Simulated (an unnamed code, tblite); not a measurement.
PbIF: GFN1-xTB, run from Python

These are simulated results from tblite 0.8.0, not measurements. The cell began as a measured structure and was relaxed with r2SCAN+rVV10 in plane waves (unnamed code). All runs are without spin polarisation.

It is tetragonal, P4/nmm (No. 129); conventional cell a = 4.211 Å, c = 8.893 Å, 26.29 Å³ an atom. Pb is surrounded by 4 F at 2.55 Å and 4 I at 3.36 Å; I is surrounded by 4 Pb at 3.36 Å; F is surrounded by 4 Pb at 2.55 Å.

tblite solves periodic systems at the zone centre alone, so the script builds a cluster of 2×2×1 conventional cells (24 atoms), which folds in a coarse mesh of k points.

Input script:

```python
import json
from ase import Atoms
from ase.build import make_supercell
from ase.units import Bohr, GPa, Hartree
from tblite.interface import Calculator

atoms = Atoms(['Pb', 'Pb', 'I', 'I', 'F', 'F'],
              cell=[[4.2113156, 0.0, 0.0], [0.0, 4.2113156, 0.0], [0.0, 0.0, 8.89295105]],
              scaled_positions=[[0.5, 0.0, 0.160846954], [0.0, 0.5, 0.839153046], [0.5, 0.0, 0.665289293], [0.0, 0.5, 0.334710707], [0.0, 0.0, 0.0], [0.5, 0.5, 0.0]],
              pbc=True)
cluster = make_supercell(atoms, [[2, 0, 0], [0, 2, 0], [0, 0, 1]])
calc = Calculator('GFN1-xTB', cluster.numbers, cluster.positions / Bohr, lattice=cluster.cell[:] / Bohr, periodic=cluster.pbc)
calc.set('temperature', 0.02 / Hartree)
calc.set('max-iter', 150)
res = calc.singlepoint()
levels = res.get('orbital-energies') * Hartree
nv = round(res.get('orbital-occupations').sum() / 2)
cells = len(cluster) // len(atoms)
out = {'energy_per_cell': res.get('energy') * Hartree / cells, 'homo': levels[nv - 1], 'lumo': levels[nv],
       'stress': (-res.get('virial') * Hartree / cluster.get_volume() / GPa).tolist(), 'charges': res.get('charges')[:len(atoms)].tolist(), 'electrons': 2 * nv / cells}
json.dump(out, open('results.json', 'w'))
for key, value in out.items():
    print(key, value)
```

Command: `python run.py`.

The log:

```
------------------------------------------------------------
  cycle        total energy    energy error   density error
------------------------------------------------------------
      1     -83.85186568444  -8.3710001E+01   7.3344685E-01
      2     -85.64589391561  -1.7940282E+00   3.5509993E-01
      3     -86.37856621836  -7.3267230E-01   2.3530462E-01
      4     -86.82114417037  -4.4257795E-01   2.8796273E-02
      5     -86.77133068798   4.9813482E-02   9.0543238E-02
      6     -86.79583276791  -2.4502080E-02   7.2818288E-02
      7     -86.83148552698  -3.5652759E-02   1.3546096E-02
      8     -86.83273532758  -1.2498006E-03   1.5664742E-03
      9     -86.83275343560  -1.8108015E-05   2.6803868E-04
     10     -86.83275396187  -5.2627198E-07   1.5160249E-04
     11     -86.83275412637  -1.6449721E-07   7.8367934E-06
------------------------------------------------------------

energy_per_cell -590.7098980228922
homo -12.394055624178701
lumo -9.917763974192722
stress [[-5.321941181649852, -5.6724304139309606e-06, -1.3911895470265275e-05], [-5.672430414002486e-06, -5.321941181649857, 1.3911895469947907e-05], [-1.3911895470201517e-05, 1.3911895469855608e-05, -4.989925909256547]]
charges [0.5795364610549312, 0.5795300154684997, -0.1649534994442481, -0.16495562171273245, -0.4145794384129162, -0.4145778720362545]
electrons 36.0
```

The cycle table is in hartree for the whole cluster, and the lines after it are in eV (the energy for one cell). The printed stress is in GPa and positive in compression, and the pressure is its mean diagonal.

GFN1-xTB gives a gap of 2.48 eV. On the same cell, plane-wave PBE (unnamed code, 6×6×4 k points and the special points) gives a gap of 1.81 eV and r2SCAN a gap of 2.18 eV; on shared hosts these took about 14 and 29 core-seconds on the 6-atom cell. Spin-orbit coupling, left out in all these runs, can cut or reorder the gap by tenths of an eV, up to about 1 eV with Pb or Bi. xTB was fitted to molecules, so gaps, charges and pressures of solids can be far off, and the gap also depends on the size of the cluster.

The same script was run on cells scaled at fixed shape and fractional coordinates:

| volume (Å³/atom) | energy (meV/atom) | pressure (GPa, positive in compression) | gap (eV) |
| --- | --- | --- | --- |
| 23.13 | -14.9 | 4.92 | 2.79 |
| 24.71 | -32.2 | -1.07 | 2.63 |
| 26.29 | 0.0 | -5.21 | 2.48 |
| 27.86 | 66.0 | -8.00 | 2.32 |
| 29.44 | 154.2 | -9.76 | 2.14 |

A Birch-Murnaghan fit puts the minimum at 24.38 Å³/atom, 7.3 % below the given cell, with a bulk modulus of 83.6 GPa at fixed shape.

xTB was fitted mostly to molecules, and a small cluster samples few k points, so gaps, pressures and kinks along a curve can be far from a solid's.

No spin-orbit coupling is included; it can move band edges with weight on the heavy atoms by tenths of an eV.
